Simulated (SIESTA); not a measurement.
Crystal: Pb.

```
Pb
1.0
     0.00000    3.43900    3.43900
     3.43900    0.00000    3.43900
     3.43900    3.43900    0.00000
Pb
2
Direct
  0.25000 0.25000 0.25000
  0.00000 0.00000 0.00000
```

This isn't the form of Pb at room conditions, which is fcc.

Base run:

| Property | Result |
| --- | --- |
| Program | SIESTA 5.4.2 |
| Functional | LDA |
| Potentials or basis | PseudoDojo 0.4 standard (LDA files) |
| Basis | DZP (energy shift 0.003 Ry; two zetas on semicore shells) |
| Grid cutoff | 500 Ry |
| Energy shift | 0.003 Ry |
| k mesh | 7 × 7 × 7 |
| Occupations | fermi-dirac, width 0.05 eV |
| Spin | no spin polarisation |

Its results: band gap on the k mesh none (metal or under the smearing width); pressure -0.4 GPa.

The run is repeated on the same cell with these changes: functional from LDA to PBEsol; potentials or basis from PseudoDojo 0.4 standard (LDA files) to PseudoDojo 0.4 standard (PBEsol files). What comes out?

Band gap on the k mesh none (metal or under the smearing width); pressure 0.9 GPa.

Caveats: the basis of atomic orbitals isn't converged, which shifts pressures, moduli and gaps.

Not every run made on this cell is shown here.

Wall-clock times with 2 atoms in the input: PBEsol band structure, 25 s on one thread of Intel Xeon Platinum 8488C (Sapphire Rapids); LDA band structure, 26 s on one thread of Arm Neoverse V1. Launch command of the longer: `siesta Pb.fdf > Pb.out 2>&1`. This isn't a like-for-like benchmark. The hosts were shared, so the times are rough.
